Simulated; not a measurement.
# Ba2Cu3Cl2O4 (I4/mmm): reference runs

Reference runs on Ba2Cu3Cl2O4: the cell as given and a disturbed copy.

Everything below comes from runs of the program. Logs are shortened: lines on timing, memory, paths and dates and some standing lists are left out, and cuts for length are marked.

## 1. The crystal as given

It takes space group I4/mmm (No. 139, tetragonal). Conventional cell: a = 5.517 Å, b = 5.517 Å, c = 13.808 Å, α = 90.00°, β = 90.00°, γ = 90.00°. Around Ba (site symmetry 4mm) lie 4 O at 2.75 Å and 4 Cl at 3.15 Å. Around Cu (site symmetry 4/mmm) lie 4 O at 1.95 Å. Cu (site symmetry mmm) is surrounded by 4 O at 1.95 Å. Cl (site symmetry -4m2) has 4 Ba at 3.15 Å and 2 Cu at 3.45 Å as nearest neighbours. O (site symmetry m2m) has 3 Cu at 1.95 Å as nearest neighbours.

## 2. Single point, PBE

The input, input.yaml:

```yaml
crystal:
  lattice:
    - [-2.7585, 2.7585, 6.904]
    - [2.7585, -2.7585, 6.904]
    - [2.7585, 2.7585, -6.904]
  atoms:
    - { symbol: Ba, position: [0.64, 0.64, 0.0] }
    - { symbol: Ba, position: [0.36, 0.36, 0.0] }
    - { symbol: Cu, position: [0.0, 0.0, 0.0] }
    - { symbol: Cu, position: [0.0, 0.5, 0.5] }
    - { symbol: Cu, position: [0.5, 0.0, 0.5] }
    - { symbol: Cl, position: [0.25, 0.75, 0.5] }
    - { symbol: Cl, position: [0.75, 0.25, 0.5] }
    - { symbol: O, position: [0.75, 0.25, 0.0] }
    - { symbol: O, position: [0.75, 0.75, 0.5] }
    - { symbol: O, position: [0.25, 0.75, 0.0] }
    - { symbol: O, position: [0.25, 0.25, 0.5] }
hamiltonian:
  xc: pbe
  pseudopotentials: { kind: paw }
kpoints:
  mp_grid: { grid: [7, 7, 7] }
scf:
  occupations: { method: fermi_dirac, width: 0.05 }
output:
  forces: true
  stress: true
  eigenvalues: true
```

Potentials or basis: built-in PAW.

Started as:

```bash
dft run input.yaml --threads 4 --pin off --max-ram 11264MiB --backend cpu --events-out ev --progress --plain --runs-dir out
```

What it wrote:

```text
Warning: RAYON_NUM_THREADS=4 ignored (pool sized by the plan → 4); use --threads N
basis.fft_grid_basis auto: the FFT boxes are laid along the combinations [[1, 0, 1], [0, 1, 1], [0, 0, 1]] of the cell's own vectors, 5.517, 5.517 and 7.930 Å long. The dense box has 40×40×54 points. Along the cell's own vectors, as sized, it would have 54×54×54, 1.82 times as many. Of the 16 symmetry operations that the crystal satisfies within crystal.symmetry.tolerance (time reversal apart; of a slab, those that keep its plane) the dense box along the cell's own vectors carries 16, and the one as laid loses 12 of those. basis.fft_grid_basis: typed keeps the cell's own vectors: state it where this run's energies or levels are differenced outside the engine with another run's, or held beside a run that keeps those vectors.
Engine: dft, aarch64-unknown-linux-gnu
Pseudopotentials: kind: paw
Pseudopotential: Ba, paw, valence charge 10, recommended cutoff 420 eV (normal), Ba.paw
Pseudopotential: Cu, paw, valence charge 19, recommended cutoff 420 eV (normal), Cu.paw
Pseudopotential: Cl, paw, valence charge 7, recommended cutoff 420 eV (normal), Cl.paw
Pseudopotential: O, paw, valence charge 6, recommended cutoff 420 eV (normal), O.paw
Functional definition: PBE
  parameter kappa = 0.804
  parameter beta = 0.06672455060314922
  exchange = pbe_x(kappa = kappa, mu = beta*pi^2/3)
  correlation = pbe_c(beta = beta)
Crystal: 11 atoms, lattice volume = 210.139 Å³
Basis set: ecut = 420 eV, 4103 PW (Γ), FFT grids on a1+a3, a2+a3, a3, exchange–correlation on 80×80×108 points (8 copies of the dense FFT grid, shifted against one another)
Bands: 69, of which v1, the nominal top of the filled ones, is band 58 counted from 1 (57 counted from 0)
Symmetry: 16 space group operations
Space group: I4/mmm (ITA 139), of the structure as read, at distance tolerance 5.9e-5 Å
k-points: 40 of 343
Non-local potential: Ba, projectors of the file, l = 0: 3, l = 1: 2, l = 2: 2, l = 3: 2
Non-local potential: Cu, projectors of the file, l = 0: 3, l = 1: 2, l = 2: 3, l = 3: 1
Non-local potential: Cl, projectors of the file, l = 0: 2, l = 1: 2, l = 2: 2
Non-local potential: O, projectors of the file, l = 0: 2, l = 1: 2, l = 2: 1
PAW form: soft (Blöchl's): semilocal exchange-correlation on the pseudo side does not see the compensation charge
PAW one-centre angular grid: Ba, 194 points (default); XC on 64 Gauss nodes
PAW one-centre angular grid: Cu, 590 points (default); XC on 64 Gauss nodes
PAW one-centre angular grid: Cl, 110 points (default); XC on 64 Gauss nodes
PAW one-centre angular grid: O, 110 points (default); XC on 64 Gauss nodes
Initial density: superposition of atomic densities (neutral atoms: chi_scale 0, normalization atom), corrected by the library's trained network
Initial wavefunctions: pseudopotential atomic-orbital guess
Functional: x = pbe(κ = 0.804, μ = 0.2195149727645171), c = pbe(β = 0.06672455060314922)
SCF iter   1: F=—  HF=-36210.246065 eV  |F-HF|=—  |Δ(HF+E_count)|=         —  Δρ=2.15e-2  dr2=7.90e-1  ethr=1.77e-3  ⟨swp⟩=6.3  Hψ=12065  notcnv=0  defer=74
preconditioner: auto → LDOS  [metal: Δε(μ)=0.069 eV  Ē_g=10.571 eV  σ=0.050 eV  W_gap=0.33  n_scr=52 (ndim 8)  ℏωp=23.9 eV  f_vac=0.131  D(μ)=3.67/eV (n_scr^D=22)  β→1.0]
SCF iter   2: F=—  HF=-36210.158167 eV  |F-HF|=—  |Δ(HF+E_count)|=   8.79e-2  Δρ=7.90e-3  dr2=6.82e-2  ethr=6.87e-4  ⟨swp⟩=2.0  Hψ=5444  notcnv=0  defer=165
SCF iter   3: F=—  HF=-36210.187604 eV  |F-HF|=—  |Δ(HF+E_count)|=   2.94e-2  Δρ=1.02e-2  dr2=1.67e-1  ethr=5.93e-5  ⟨swp⟩=2.4  Hψ=5168  notcnv=0  defer=165
SCF iter   4: F=—  HF=-36210.178114 eV  |F-HF|=—  |Δ(HF+E_count)|=   9.49e-3  Δρ=3.08e-3  dr2=1.34e-2  ethr=5.93e-5  ⟨swp⟩=2.0  Hψ=5203  notcnv=0  defer=165
SCF iter   5: F=—  HF=-36210.178363 eV  |F-HF|=—  |Δ(HF+E_count)|=   2.49e-4  Δρ=1.86e-3  dr2=5.31e-3  ethr=1.17e-5  ⟨swp⟩=2.0  Hψ=5346  notcnv=0  defer=162
SCF iter   6: F=—  HF=-36210.178425 eV  |F-HF|=—  |Δ(HF+E_count)|=   6.19e-5  Δρ=2.05e-3  dr2=6.39e-3  ethr=4.62e-6  ⟨swp⟩=2.0  Hψ=5109  notcnv=0  defer=162
SCF iter   7: F=—  HF=-36210.178145 eV  |F-HF|=—  |Δ(HF+E_count)|=   2.80e-4  Δρ=7.37e-4  dr2=8.50e-4  ethr=4.62e-6  ⟨swp⟩=1.0  Hψ=2597  notcnv=0  defer=162
SCF iter   8: F=—  HF=-36210.178078 eV  |F-HF|=—  |Δ(HF+E_count)|=   6.68e-5  Δρ=1.32e-4  dr2=2.45e-5  ethr=7.40e-7  ⟨swp⟩=2.0  Hψ=3849  notcnv=0  defer=162
SCF iter   9: F=—  HF=-36210.178258 eV  |F-HF|=—  |Δ(HF+E_count)|=   1.80e-4  Δρ=1.69e-5  dr2=4.20e-7  ethr=2.13e-8  ⟨swp⟩=2.0  Hψ=3897  notcnv=0  defer=162
SCF iter  10: F=—  HF=-36210.178258 eV  |F-HF|=—  |Δ(HF+E_count)|=   9.02e-8  Δρ=1.13e-5  dr2=1.92e-7  ethr=8.70e-11  ⟨swp⟩=12.8  Hψ=14149  notcnv=0
SCF iter  11: F=-36210.178258 eV  HF=-36210.178258 eV  |F-HF|=1.96e-10  |Δ(HF+E_count)|=   6.10e-9  Δρ=1.62e-6  dr2=3.41e-9  ethr=8.70e-11  ⟨swp⟩=4.3  Hψ=8331  notcnv=0
SCF 1 converged in 11 iterations: F = -36210.178258 eV  dr2 = 3.41e-9
SCF converged after 11 iterations
Free energy (F): -36210.178258 eV
Harris-Foulkes:  -36210.178258 eV  (|F-HF|=1.96e-10)
Internal energy: -36210.141122 eV  (E = F + TS)
E sigma→0 (E₀):  -36210.159690 eV
Entropy (-TS):   -0.037136 eV (-3.376 meV/atom)
Fermi energy:    7.569538 eV
--- Per-component energies (eV) ---
  E_band       = -1710.627515
  E_kinetic    = 2252.715017
  E_local      = -25664.326173  (includes V_loc(G=0)·N_el)
  E_nonlocal   = 1536.935194
  E_hartree    = 11478.994227
  E_xc         = -1113.615642
  E_vxc        = -1237.588932  (∫ρ·V_xc dr)
  E_paw        = -17387.614879  (= ΣΔE_a)
  E_vpaw       = -1556.361040  (= ΣTr[D̂ρ^β])
  E_aug_tail   = 0.011140  (compensation charges beyond the density's cutoff)
  E_ewald      = -7313.240006
  E_smearing   = -0.037136  (= −TS)
  E_closure    = -0.000000  (closes the sum)
  Σ components = -36210.178258   (vs F -36210.178258, Δ=0.00e0)
--- Forces (eV/Å), atoms counted from 1 ---
  atom   1  Ba     0.00000000    -0.00000000     0.24232531
  atom   2  Ba    -0.00000000    -0.00000000    -0.24232531
  atom   3  Cu     0.00000000     0.00000000    -0.00000000
  atom   4  Cu     0.00000000     0.00000000    -0.00000000
  atom   5  Cu     0.00000000     0.00000000    -0.00000000
  atom   6  Cl     0.00000000    -0.00000000     0.00000000
  atom   7  Cl    -0.00000000    -0.00000000     0.00000000
  atom   8  O     -0.34164754     0.34164754     0.00000000
  atom   9  O      0.34164754     0.34164754     0.00000000
  atom  10  O      0.34164754    -0.34164754     0.00000000
  atom  11  O     -0.34164754    -0.34164754     0.00000000
  max |Σ_I F_I| component: 1.11e-16 eV/Å
--- Stress (GPa, compression-positive) ---
        1.757173       0.000000       0.000000
        0.000000       1.757173       0.000000
       -0.000000      -0.000000       2.562065
  P = ⅓ Tr σ = 2.0255 GPa (20.255 kbar)
--- Band table (eV; the first three rows and the last of 40) ---
  k-point 0: bands = ["-105.1626", "-104.6878", "-104.6878", "-62.7424", "-62.7424", "-62.2118", "-62.2118", "-62.1918", "-62.1918", "-62.1003", "-61.8116", "-61.8116", "-19.1288", "-19.0530", "-11.2981", "-10.4325", "-10.4325", "-10.0958", "-7.6902", "-7.4116", "-4.4916", "-4.4916", "-4.3393", "-4.2736", "-4.2736", "-4.2100", "0.2803", "1.4763", "2.0944", "2.5351", "2.5351", "3.0091", "3.1281", "3.3529", "3.3529", "3.8661", "3.8661", "3.8744", "4.5076", "4.5769", "4.5769", "4.7557", "5.0545", "5.1741", "5.1741", "5.1865", "5.1920", "5.1920", "5.4721", "5.4971", "5.4971", "5.5916", "5.8338", "6.0329", "6.2967", "6.9087", "6.9087", "8.1522", "9.4501", "9.9528", "10.5945", "11.2735", "11.4711", "11.6223", "13.6286", "13.8303", "13.8788", "14.0147", "14.0147"]
  k-point 1: bands = ["-105.1626", "-104.6878", "-104.6878", "-62.7424", "-62.7424", "-62.2118", "-62.2118", "-62.1918", "-62.1918", "-62.1003", "-61.8116", "-61.8116", "-19.1262", "-19.0536", "-11.2279", "-10.4786", "-10.4547", "-10.1294", "-7.6876", "-7.4720", "-4.4860", "-4.4212", "-4.4105", "-4.2789", "-4.2171", "-4.1549", "0.5103", "1.5633", "2.1649", "2.3024", "2.5621", "2.9695", "3.1606", "3.4080", "3.4337", "3.8075", "3.9027", "3.9628", "4.1486", "4.3954", "4.5900", "4.6316", "4.6423", "4.7251", "5.1952", "5.2559", "5.3516", "5.4769", "5.4802", "5.5270", "5.7096", "5.7748", "6.0183", "6.2338", "6.3154", "6.7223", "6.8616", "7.9639", "9.0854", "10.4038", "10.8791", "11.3820", "11.6282", "11.6808", "13.2928", "13.3913", "13.6965", "13.7699", "14.0622"]
  k-point 2: bands = ["-105.1626", "-104.6878", "-104.6878", "-62.7423", "-62.7423", "-62.2120", "-62.2119", "-62.1918", "-62.1918", "-62.1003", "-61.8116", "-61.8116", "-19.1205", "-19.0549", "-11.0344", "-10.5790", "-10.4966", "-10.2487", "-7.6856", "-7.5971", "-4.4659", "-4.4433", "-4.2909", "-4.2406", "-4.2397", "-4.0525", "1.0283", "1.7565", "2.0255", "2.3522", "2.6950", "2.7088", "3.1849", "3.4376", "3.6367", "3.6441", "3.9007", "3.9071", "4.0427", "4.1424", "4.2046", "4.2976", "4.4664", "4.6316", "5.2160", "5.3607", "5.4216", "5.4812", "5.4911", "5.7670", "5.9447", "6.0397", "6.2068", "6.2694", "6.3213", "6.7294", "6.7803", "7.5657", "8.1505", "11.2635", "11.4259", "11.5855", "11.7283", "12.0800", "13.0430", "13.0637", "13.1824", "13.3935", "13.4816"]
  k-point 39: bands = ["-105.1626", "-104.6878", "-104.6878", "-62.7424", "-62.7424", "-62.2118", "-62.2118", "-62.1918", "-62.1918", "-62.1003", "-61.8116", "-61.8116", "-19.1146", "-19.0665", "-11.2633", "-10.4819", "-10.4195", "-10.1109", "-7.6808", "-7.4423", "-4.4877", "-4.4026", "-4.3886", "-4.3577", "-4.3198", "-4.0700", "0.4256", "1.4852", "2.1291", "2.4018", "2.4246", "3.0221", "3.3383", "3.3555", "3.6690", "3.7422", "3.8995", "3.9429", "3.9980", "4.2899", "4.6171", "4.6783", "4.7650", "4.9906", "5.0921", "5.1830", "5.3458", "5.4306", "5.4816", "5.5497", "5.5580", "5.7465", "5.8059", "6.1678", "6.2570", "6.8396", "6.8744", "8.0609", "9.2700", "11.0475", "11.5585", "11.9299", "12.0519", "12.1400", "12.3538", "12.5706", "13.0891", "13.2211", "14.1087"]
```

It took 15 s on 4 threads of Arm Neoverse V1, shared host; peak memory 0.92 GiB.

What came out:

| Quantity | Value |
| --- | --- |
| Free energy | -36210.1783 eV |
| Pressure | 2.0 GPa |
| Largest force | 0.483 eV/Å |
| Band gap on the k mesh | none (metal or under the smearing width) |

Forces in eV/Å, atoms in the order of the input:
```
Ba   0.000  0.000  0.242
Ba   0.000  0.000 -0.242
Cu   0.000  0.000  0.000
Cu   0.000  0.000  0.000
Cu   0.000  0.000  0.000
Cl   0.000  0.000  0.000
Cl   0.000  0.000  0.000
O   -0.342  0.342  0.000
O    0.342  0.342  0.000
O    0.342 -0.342  0.000
O   -0.342 -0.342  0.000
```

Levels at points of the mesh, in eV from the Fermi level:
```csv
k point,band 54,band 55,band 56,band 57,band 58,band 59,band 60,band 61
"(0.00, 0.00, 0.00)",-1.54,-1.27,-0.66,-0.66,0.58,1.88,2.38,3.02
```

Caveat: an odd number of electrons without spin polarisation forces a metal; a magnetic or distorted state may lie lower; the run has no spin polarisation; semilocal functionals often make such compounds metallic where correlation or magnetic order opens a gap, which also shifts bond lengths. Spin-orbit coupling is left out, which matters for the levels of Ba.

## 3. Single point, PBE (atoms moved at random, drawn with an rms of 0.05 Å)

The input, input.yaml:

```yaml
crystal:
  lattice:
    - [-2.7585, 2.7585, 6.904]
    - [2.7585, -2.7585, 6.904]
    - [2.7585, 2.7585, -6.904]
  atoms:
    - { symbol: Ba, position: [0.636194, 0.640101, -0.005825] }
    - { symbol: Ba, position: [0.366398, 0.362668, 0.005999] }
    - { symbol: Cu, position: [-0.008875, 0.002777, -0.000862] }
    - { symbol: Cu, position: [0.000529, 0.503832, 0.50274] }
    - { symbol: Cu, position: [0.508404, -0.001284, 0.508718] }
    - { symbol: Cl, position: [0.244073, 0.73937, 0.488363] }
    - { symbol: Cl, position: [0.756023, 0.254959, 0.514202] }
    - { symbol: O, position: [0.747509, 0.251232, -0.000517] }
    - { symbol: O, position: [0.757637, 0.755816, 0.51342] }
    - { symbol: O, position: [0.248751, 0.746742, -0.002452] }
    - { symbol: O, position: [0.251458, 0.247261, 0.498553] }
hamiltonian:
  xc: pbe
  pseudopotentials: { kind: paw }
kpoints:
  mp_grid: { grid: [7, 7, 7] }
scf:
  occupations: { method: fermi_dirac, width: 0.05 }
output:
  forces: true
  stress: true
  eigenvalues: true
```

Potentials or basis: built-in PAW.

Started as:

```bash
dft run input.yaml --threads 4 --pin off --max-ram 11264MiB --backend cpu --events-out ev --progress --plain --runs-dir out
```

What it wrote:

```text
Warning: RAYON_NUM_THREADS=4 ignored (pool sized by the plan → 4); use --threads N
basis.fft_grid_basis auto: the FFT boxes are laid along the combinations [[1, 0, 1], [0, 1, 1], [0, 0, 1]] of the cell's own vectors, 5.517, 5.517 and 7.930 Å long. The dense box has 40×40×54 points. Along the cell's own vectors, as sized, it would have 54×54×54, 1.82 times as many. basis.fft_grid_basis: typed keeps the cell's own vectors: state it where this run's energies or levels are differenced outside the engine with another run's, or held beside a run that keeps those vectors.
[... 87 lines left out ...]
  k-point 2: bands = ["-105.1929", "-104.6832", "-104.6730", "-62.7908", "-62.7617", "-62.2072", "-62.1967", "-62.1855", "-62.1756", "-62.1217", "-61.8102", "-61.7999", "-19.1361", "-19.0649", "-11.1014", "-10.6427", "-10.4846", "-10.1823", "-7.6854", "-7.5905", "-4.4830", "-4.4554", "-4.2972", "-4.2528", "-4.2440", "-4.0736", "0.9787", "1.7228", "2.0066", "2.3403", "2.6061", "2.7730", "3.1341", "3.3963", "3.6509", "3.6688", "3.8948", "3.9116", "4.0440", "4.1160", "4.2375", "4.3034", "4.4608", "4.6371", "5.2153", "5.3431", "5.4212", "5.4614", "5.5104", "5.7865", "5.9369", "6.0584", "6.2339", "6.2784", "6.3133", "6.7403", "6.7978", "7.5846", "8.1609", "11.2570", "11.4239", "11.5783", "11.7541", "12.0719", "12.9728", "13.1115", "13.1743", "13.3678", "13.4853"]
  k-point 171: bands = ["-105.1929", "-104.6832", "-104.6730", "-62.7908", "-62.7617", "-62.2072", "-62.1967", "-62.1855", "-62.1756", "-62.1217", "-61.8102", "-61.7999", "-19.1352", "-19.0658", "-11.1026", "-10.6416", "-10.4802", "-10.1872", "-7.6849", "-7.5892", "-4.4823", "-4.4561", "-4.3430", "-4.2485", "-4.2149", "-4.0613", "1.0009", "1.7116", "1.9659", "2.3547", "2.5953", "2.7783", "3.2003", "3.3514", "3.6055", "3.6381", "3.8800", "3.9713", "4.0672", "4.1537", "4.2293", "4.3117", "4.4310", "4.6413", "5.2209", "5.3630", "5.4202", "5.4384", "5.5345", "5.7500", "5.8701", "6.0695", "6.2334", "6.2660", "6.3699", "6.7472", "6.7832", "7.5987", "8.1614", "11.2653", "11.3758", "11.7111", "11.7717", "12.1966", "12.9568", "13.1424", "13.1701", "13.3470", "13.3861"]
```

Run time: 93 s. Hardware: 4 threads of Arm Neoverse V1, shared host; peak memory 1.8 GiB.

Results:

```yaml
Free_energy: -36210.1180 eV
Pressure: 2.3 GPa
Largest_force: 1.012 eV/Å
Band_gap_on_the_k_mesh: none (metal or under the smearing width)
```

Forces on the atoms (eV/Å):
```
Ba   0.099  0.036  0.133
Ba  -0.077 -0.098 -0.366
Cu  -0.149  0.990  0.143
Cu  -0.343  0.182 -0.014
Cu  -0.098 -0.857  0.082
Cl   0.137  0.034  0.070
Cl  -0.137 -0.067  0.060
O    0.148  0.448 -0.007
O   -0.035 -0.032 -0.031
O    0.784 -0.189 -0.009
O   -0.330 -0.447 -0.062
```

Levels at points of the mesh, in eV from the Fermi level:
```csv
k point,band 53,band 54,band 55,band 56,band 57,band 58,band 59,band 60,band 61,band 62
"(0.00, 0.00, 0.00)",-1.73,-1.55,-1.29,-0.70,-0.66,0.57,1.86,2.36,3.00,3.67
```

Caveat: an odd number of electrons without spin polarisation forces a metal; a magnetic or distorted state may lie lower; the run has no spin polarisation; semilocal functionals often make such compounds metallic where correlation or magnetic order opens a gap, which also shifts bond lengths. The run has no spin-orbit coupling, so splittings on Ba are missing.
